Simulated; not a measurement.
Starting structure of a cell relaxation (symmetry kept):

```
CELL_PARAMETERS angstrom
4.69180 0.00000 0.00000
0.00000 5.12710 0.00000
0.00000 0.00000 3.10960
ATOMIC_POSITIONS crystal
B 0.00000 0.00000 0.00000
B 0.50000 0.50000 0.50000
Pd 0.25000 0.34489 0.00000
Pd 0.75000 0.65511 0.00000
Pd 0.75000 0.15511 0.50000
Pd 0.25000 0.84489 0.50000
```

These are results of DFT PBE, scalar-relativistic, plane waves, PAW, not measurements.

Cutoff 420 eV; k points 8×8×12 on the computed 6-atom cell (Γ-centred); Gaussian smearing, width 0.10 eV; no spin polarisation.

What does it relax to?

The volume increases by 0.44 Å³/atom to 12.91 Å³/atom, and the energy falls by 9.0 meV/atom. Final structure:
Space group Pnnm (No. 58). a = 4.767 Å, b = 5.148 Å, c = 3.156 Å, α = 90.00°, β = 90.00°, γ = 90.00°
```csv
atom,site,symmetry,x,y,z
B,2a,..2/m,0.0000,0.0000,0.0000
Pd,4g,..m,0.2559,0.3430,0.0000
```

Cost: 1 run of about 2 core-minutes, on Intel Xeon Platinum 8488C (Sapphire Rapids) (shared hosts).